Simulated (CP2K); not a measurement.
# YN (Fm-3m) in CP2K: a series of runs

Aim: see how the results for YN move with the level of theory and the settings. Levels: PBE, PBE+U. Tasks: single point.

All numbers are computed with CP2K 2026.2; they aren't measurements. Logs are shortened: lines on timing, memory, paths and dates and some standing lists are left out, and cuts for length are marked.

**1. Starting point**

It takes space group Fm-3m (No. 225, cubic). Conventional cell: a = 4.877 Å, b = 4.877 Å, c = 4.877 Å, α = 90.00°, β = 90.00°, γ = 90.00°. Around Y (site symmetry m-3m) lie 6 N at 2.44 Å. Around N (site symmetry m-3m) lie 6 Y at 2.44 Å.

**2. Single point, PBE**

yn_scf.inp

```
&GLOBAL
  PROJECT yn_scf
  RUN_TYPE ENERGY_FORCE
  PRINT_LEVEL LOW
&END GLOBAL
&FORCE_EVAL
  METHOD QS
  STRESS_TENSOR ANALYTICAL
  &DFT
    BASIS_SET_FILE_NAME BASIS_MOLOPT
    POTENTIAL_FILE_NAME GTH_POTENTIALS
    &MGRID
      CUTOFF 450
      REL_CUTOFF 60
      NGRIDS 4
    &END MGRID
    &QS
      METHOD GPW
      EPS_DEFAULT 1.0E-9
    &END QS
    &KPOINTS
      SCHEME MONKHORST-PACK 7 7 7
      GAMMA_CENTERED T
      SYMMETRY T
      SYMMETRY_BACKEND SPGLIB
    &END KPOINTS
    &SCF
      SCF_GUESS ATOMIC
      EPS_SCF 1.0E-6
      MAX_SCF 100
      ADDED_MOS 13
      CHOLESKY OFF
      EPS_EIGVAL 1.0E-7
      &DIAGONALIZATION ON
        ALGORITHM STANDARD
      &END DIAGONALIZATION
      &MIXING ON
        METHOD BROYDEN_MIXING
        ALPHA 0.4
        BETA 1.5
        NBUFFER 8
      &END MIXING
      &SMEAR ON
        METHOD FERMI_DIRAC
        ELECTRONIC_TEMPERATURE 580.23
      &END SMEAR
    &END SCF
    &XC
      &XC_FUNCTIONAL PBE
      &END XC_FUNCTIONAL
    &END XC
    &PRINT
      &KPOINTS ON
      &END KPOINTS
      &MULLIKEN ON
      &END MULLIKEN
      &MO ON
        ENERGIES T
        OCCUPATION_NUMBERS T
        &EACH
          QS_SCF 0
        &END EACH
        ADD_LAST NUMERIC
      &END MO
      &LOWDIN ON
      &END LOWDIN
      &HIRSHFELD ON
        SHAPE_FUNCTION DENSITY
      &END HIRSHFELD
      &E_DENSITY_CUBE ON
        STRIDE 1
      &END E_DENSITY_CUBE
      &V_HARTREE_CUBE ON
        STRIDE 1
      &END V_HARTREE_CUBE
      &ELF_CUBE ON
        STRIDE 1
      &END ELF_CUBE
    &END PRINT
  &END DFT
  &SUBSYS
    &CELL
      A 3.4485597718 0.0000000000 0.0000000000
      B 1.7242798859 2.9865403689 0.0000000000
      C 1.7242798859 0.9955134563 2.8157372628
      PERIODIC XYZ
    &END CELL
    &COORD
      Y   0.0000000000 0.0000000000 0.0000000000
      N   3.4485597718 1.9910269126 1.4078686314
    &END COORD
    &KIND Y
      BASIS_SET DZVP-MOLOPT-SR-GTH-q11
      POTENTIAL GTH-PBE-q11
    &END KIND
    &KIND N
      BASIS_SET DZVP-MOLOPT-SR-GTH-q5
      POTENTIAL GTH-PBE-q5
    &END KIND
    &PRINT
      &ATOMIC_COORDINATES ON
      &END ATOMIC_COORDINATES
      &CELL ON
      &END CELL
      &SYMMETRY ON
      &END SYMMETRY
    &END PRINT
  &END SUBSYS
  &PRINT
    &FORCES ON
    &END FORCES
    &STRESS_TENSOR ON
    &END STRESS_TENSOR
  &END PRINT
&END FORCE_EVAL
```

Potentials or basis: GTH_POTENTIALS Y GTH-PBE-q11, N GTH-PBE-q5; DZVP-MOLOPT-SR-GTH basis.

Run with:

```console
$ OMP_NUM_THREADS=1 cp2k.psmp -i yn_scf.inp -o yn_scf.out
```

yn_scf.out:

```text

 CP2K| version string:                                       CP2K version 2026.2
 CP2K| Input file name                                                yn_scf.inp

 GLOBAL| Force Environment number                                              1
 GLOBAL| Basis set file name                                        BASIS_MOLOPT
 GLOBAL| Potential file name                                      GTH_POTENTIALS
 GLOBAL| MM Potential file name                                     MM_POTENTIAL
 GLOBAL| Coordinate file name                                      __STD_INPUT__
 GLOBAL| Method name                                                        CP2K
 GLOBAL| Project name                                                     yn_scf
 GLOBAL| Run type                                                   ENERGY_FORCE
 GLOBAL| FFT library                                                       FFTW3
[... 8 lines left out ...]
 GLOBAL| CPU model name                                                  UNKNOWN

 CELL| Volume [angstrom^3]:                                            29.000019
 CELL| Vector a [angstrom]:       3.449     0.000     0.000   |a| =     3.448560
 CELL| Vector b [angstrom]:       1.724     2.987     0.000   |b| =     3.448560
 CELL| Vector c [angstrom]:       1.724     0.996     2.816   |c| =     3.448560
 CELL| Angle (b,c), alpha [degree]:                                    60.000000
 CELL| Angle (a,c), beta  [degree]:                                    60.000000
 CELL| Angle (a,b), gamma [degree]:                                    60.000000
 CELL| Numerically orthorhombic:                                              NO
 CELL| Periodicity                                                           XYZ

 CELL_REF| Volume [angstrom^3]:                                        29.000019
 CELL_REF| Vector a [angstrom     3.449     0.000     0.000   |a| =     3.448560
 CELL_REF| Vector b [angstrom     1.724     2.987     0.000   |b| =     3.448560
 CELL_REF| Vector c [angstrom     1.724     0.996     2.816   |c| =     3.448560
 CELL_REF| Angle (b,c), alpha [degree]:                                60.000000
 CELL_REF| Angle (a,c), beta  [degree]:                                60.000000
 CELL_REF| Angle (a,b), gamma [degree]:                                60.000000
 CELL_REF| Numerically orthorhombic:                                          NO
 CELL_REF| Periodicity                                                       XYZ
[... 12 lines left out ...]
                             - Atoms:                                          2
                             - Shell sets:                                     2
                             - Shells:                                        13
                             - Primitive Cartesian functions:                 12
                             - Cartesian basis functions:                     45
                             - Spherical basis functions:                     39

  Maximum angular momentum of- Orbital basis functions:                        3
                             - Local part of the GTH pseudopotential:          2
                             - Non-local part of the GTH pseudopotential:      4

 MODULE QUICKSTEP: ATOMIC COORDINATES IN ANGSTROM

   Atom Kind Element         X             Y             Z       Z(eff)     Mass
      1    1 Y    39      0.000000      0.000000      0.000000  11.0000  88.9059
[... 146 lines left out ...]
 MO|      4              -0.401970             -10.938162               2.000000
 MO|      5              -0.061200              -1.665348               2.000000
 MO|      6               0.239227               6.509696               2.000000
[... 148 lines left out ...]
 MO|     20               1.318227              35.870781               0.000000
 MO|     21               1.428130              38.861382               0.000000
 MO| Sum:                                                              16.000000
 MO| E(Fermi):            0.367281 a.u.          9.994229 eV
 MO| Band gap:            0.265826 a.u.          7.233488 eV

 MO| EIGENVALUES AND OCCUPATION NUMBERS FOR K POINT 8
 MO|
 MO|  Index      Eigenvalue [a.u.]        Eigenvalue [eV]             Occupation
 MO|      1              -1.161771             -31.613386               2.000000
 MO|      2              -0.427880             -11.643216               2.000000
 MO|      3              -0.405126             -11.024047               2.000000
 MO|      4              -0.398877             -10.854003               2.000000
 MO|      5              -0.063223              -1.720375               2.000000
 MO|      6               0.242362               6.595008               2.000000
[... 175 lines left out ...]
 MO|     20               1.335398              36.338030               0.000000
 MO|     21               1.354306              36.852533               0.000000
 MO| Sum:                                                              16.000000
 MO| E(Fermi):            0.367281 a.u.          9.994229 eV

 [... the levels of further k-points ...]

 The electron density is written in Cube    file format to the file:

 yn_scf-ELECTRON_DENSITY-1_0.cube

 !-----------------------------------------------------------------------------!
                     Mulliken Population Analysis

 #  Atom  Element  Kind  Atomic population                           Net charge
       1     Y        1         10.183612                              0.816388
       2     N        2          5.816388                             -0.816388
 # Total charge                             16.000000                  0.000000

 !-----------------------------------------------------------------------------!

 !-----------------------------------------------------------------------------!
                           Hirshfeld Charges

  #Atom  Element  Kind  Ref Charge     Population                    Net charge
      1       Y      1      11.000         10.604                         0.396
      2       N      2       5.000          5.396                        -0.396

  Total Charge                                                           -0.000
 !-----------------------------------------------------------------------------!

 LOWDIN POPULATION ANALYSIS

 #  Atom  Element  Kind  Atomic population                           Net charge
       1     Y        1         10.415414                              0.584586
       2     N        2          5.584586                             -0.584586
 # Total charge                             16.000000                 -0.000000

               ----- ELF is computed on the real space grid -----

 ELF is written in Cube    file format to the file:

 yn_scf-ELF_S1-1_0.cube

 ENERGY| Total FORCE_EVAL ( QS ) energy [hartree]            -48.388187276963137

 FORCES| Atomic forces [hartree/bohr]
 FORCES|   Atom     x               y               z               |f|
 FORCES|      1 -1.16730060E-14 -5.61687945E-15  1.26541287E-15   1.30157472E-14
 FORCES|      2  2.49895331E-15 -7.41180886E-15  7.61766547E-15   1.09182648E-14
 FORCES| Sum    -9.17405271E-15 -1.30286883E-14  8.88307834E-15
 FORCES| Total atomic force                                       1.82433287E-14

 STRESS| Analytical stress tensor [bar]
 STRESS|                        x                   y                   z
 STRESS|      x        3.58984422989E+04   3.81396407860E+00   2.69479997357E+00
 STRESS|      y        3.81396407860E+00   3.58937479115E+04   2.07193888487E+00
 STRESS|      z        2.69479997357E+00   2.07193888487E+00   3.58933943250E+04
 STRESS| 1/3 Trace                                             3.58951948451E+04
 STRESS| Determinant                                           4.62497014698E+13

 STRESS| Eigenvectors and eigenvalues of the analytical stress tensor [bar]
 STRESS|                        1                   2                   3
 STRESS| Eigenvalues   3.58913272743E+04   3.58923512521E+04   3.59019060089E+04
 STRESS|      x          -0.256132943990     -0.538402033636      0.802819509716
 STRESS|      y           0.829039369685      0.304731447806      0.468862952503
 STRESS|      z          -0.497081118646      0.785660228658      0.368304719750
```

It took 2.5 min on 1 thread of Arm Neoverse N1, shared host; peak memory 0.3 GiB.

Results:

```yaml
Free_energy: -1316.7095 eV
Pressure: 3.6 GPa
Band_gap_on_the_k_mesh: 0.24 eV, indirect (least direct gap 0.66 eV)
Mulliken_charges: Y +0.82; N -0.82 e
Hirshfeld_charges: Y +0.40; N -0.40 e
```

Caveat: Mulliken charges move with the basis; an odd mesh through Γ misses points on the zone boundary, where band edges often lie; the basis of atomic orbitals isn't converged, which shifts pressures, moduli and gaps.

**3. Single point, PBE+U**

Changes to yn_scf.inp since step 2:

```diff
@@ -11,2 +11,3 @@
     POTENTIAL_FILE_NAME GTH_POTENTIALS
+    PLUS_U_METHOD MULLIKEN
     &MGRID
@@ -94,2 +95,6 @@
       POTENTIAL GTH-PBE-q11
+      &DFT_PLUS_U
+        L 2
+        U_MINUS_J [eV] 2.0
+      &END DFT_PLUS_U
     &END KIND
```

Potentials or basis: GTH_POTENTIALS Y GTH-PBE-q11, N GTH-PBE-q5; DZVP-MOLOPT-SR-GTH basis.

Run with:

```console
$ OMP_NUM_THREADS=1 cp2k.psmp -i yn_scf.inp -o yn_scf.out
```

yn_scf.out:

```text

 CP2K| version string:                                       CP2K version 2026.2
 CP2K| Input file name                                                yn_scf.inp

 GLOBAL| Force Environment number                                              1
 GLOBAL| Basis set file name                                        BASIS_MOLOPT
 GLOBAL| Potential file name                                      GTH_POTENTIALS
 GLOBAL| MM Potential file name                                     MM_POTENTIAL
 GLOBAL| Coordinate file name                                      __STD_INPUT__
 GLOBAL| Method name                                                        CP2K
 GLOBAL| Project name                                                     yn_scf
 GLOBAL| Run type                                                   ENERGY_FORCE
 GLOBAL| FFT library                                                       FFTW3
[... 8 lines left out ...]
 GLOBAL| CPU model name                                                  UNKNOWN

 CELL| Volume [angstrom^3]:                                            29.000019
 CELL| Vector a [angstrom]:       3.449     0.000     0.000   |a| =     3.448560
 CELL| Vector b [angstrom]:       1.724     2.987     0.000   |b| =     3.448560
 CELL| Vector c [angstrom]:       1.724     0.996     2.816   |c| =     3.448560
 CELL| Angle (b,c), alpha [degree]:                                    60.000000
 CELL| Angle (a,c), beta  [degree]:                                    60.000000
 CELL| Angle (a,b), gamma [degree]:                                    60.000000
 CELL| Numerically orthorhombic:                                              NO
 CELL| Periodicity                                                           XYZ

 CELL_REF| Volume [angstrom^3]:                                        29.000019
 CELL_REF| Vector a [angstrom     3.449     0.000     0.000   |a| =     3.448560
 CELL_REF| Vector b [angstrom     1.724     2.987     0.000   |b| =     3.448560
 CELL_REF| Vector c [angstrom     1.724     0.996     2.816   |c| =     3.448560
 CELL_REF| Angle (b,c), alpha [degree]:                                60.000000
 CELL_REF| Angle (a,c), beta  [degree]:                                60.000000
 CELL_REF| Angle (a,b), gamma [degree]:                                60.000000
 CELL_REF| Numerically orthorhombic:                                          NO
 CELL_REF| Periodicity                                                       XYZ
[... 12 lines left out ...]
                             - Atoms:                                          2
                             - Shell sets:                                     2
                             - Shells:                                        13
                             - Primitive Cartesian functions:                 12
                             - Cartesian basis functions:                     45
                             - Spherical basis functions:                     39
[... 131 lines left out ...]
 MO|      6               0.223588               6.084138               2.000000
[... 370 lines left out ...]
 MO|     20               1.353741              36.837172               0.000000
 MO|     21               1.362666              37.080035               0.000000
 MO| Sum:                                                              16.000000
 MO| E(Fermi):            0.382398 a.u.         10.405586 eV
 MO| Band gap:            0.217439 a.u.          5.916816 eV

 [... the levels of further k-points ...]

 The electron density is written in Cube    file format to the file:

 yn_scf-ELECTRON_DENSITY-1_0.cube

 !-----------------------------------------------------------------------------!
                     Mulliken Population Analysis

 #  Atom  Element  Kind  Atomic population                           Net charge
       1     Y        1          9.983811                              1.016189
       2     N        2          6.016189                             -1.016189
 # Total charge                             16.000000                  0.000000

 !-----------------------------------------------------------------------------!

 !-----------------------------------------------------------------------------!
                           Hirshfeld Charges

  #Atom  Element  Kind  Ref Charge     Population                    Net charge
      1       Y      1      11.000         10.568                         0.432
      2       N      2       5.000          5.432                        -0.432

  Total Charge                                                           -0.000
 !-----------------------------------------------------------------------------!

 LOWDIN POPULATION ANALYSIS

 #  Atom  Element  Kind  Atomic population                           Net charge
       1     Y        1         10.351466                              0.648534
       2     N        2          5.648534                             -0.648534
 # Total charge                             16.000000                 -0.000000

               ----- ELF is computed on the real space grid -----

 ELF is written in Cube    file format to the file:

 yn_scf-ELF_S1-1_0.cube

 ENERGY| Total FORCE_EVAL ( QS ) energy [hartree]            -48.369213246971334

 FORCES| Atomic forces [hartree/bohr]
 FORCES|   Atom     x               y               z               |f|
 FORCES|      1  1.55593290E-15 -4.44111411E-15  8.88652854E-15   1.00555861E-14
 FORCES|      2  2.24879119E-15 -4.68949983E-15  1.49901921E-14   1.58667681E-14
 FORCES| Sum     3.80472410E-15 -9.13061394E-15  2.38767207E-14
 FORCES| Total atomic force                                       2.58445705E-14

 STRESS| Analytical stress tensor [bar]
 STRESS|                        x                   y                   z
 STRESS|      x        4.19635956611E+04  -3.16560958040E+02   4.86383308138E+02
 STRESS|      y       -3.16560958040E+02   4.05653383553E+04  -1.00255664146E+03
 STRESS|      z        4.86383308138E+02  -1.00255664146E+03   4.12085786540E+04
 STRESS| 1/3 Trace                                             4.12458375568E+04
 STRESS| Determinant                                           7.00924266243E+13

 STRESS| Eigenvectors and eigenvalues of the analytical stress tensor [bar]
 STRESS|                        1                   2                   3
 STRESS| Eigenvalues   3.98335935611E+04   4.13723936851E+04   4.25315254241E+04
 STRESS|      x          -0.015661920914     -0.699564452168      0.714397845389
 STRESS|      y           0.805273164704     -0.432350568231     -0.405719258057
 STRESS|      z           0.592697084893      0.568931070881      0.570111920719
```

Wall time 2.5 min (1 thread of Arm Neoverse N1, shared host); peak memory 0.3 GiB.

What came out:

| Item | Value |
| --- | --- |
| Free energy | -1316.1932 eV |
| Band gap on the k mesh | 0.66 eV, indirect (least direct gap 1.09 eV) |
| Mulliken charges | Y +1.02; N -1.02 e |
| Hirshfeld charges | Y +0.43; N -0.43 e |

Caveat: Mulliken charges move with the basis; this program's U acts on Mulliken populations of all basis functions of the shell, so it isn't the U of plane-wave codes; energies scatter by some meV and the pressure isn't listed; an odd mesh through Γ misses points on the zone boundary, where band edges often lie; the basis of atomic orbitals isn't converged, which shifts pressures, moduli and gaps; the run breaks the cell's symmetry a little.
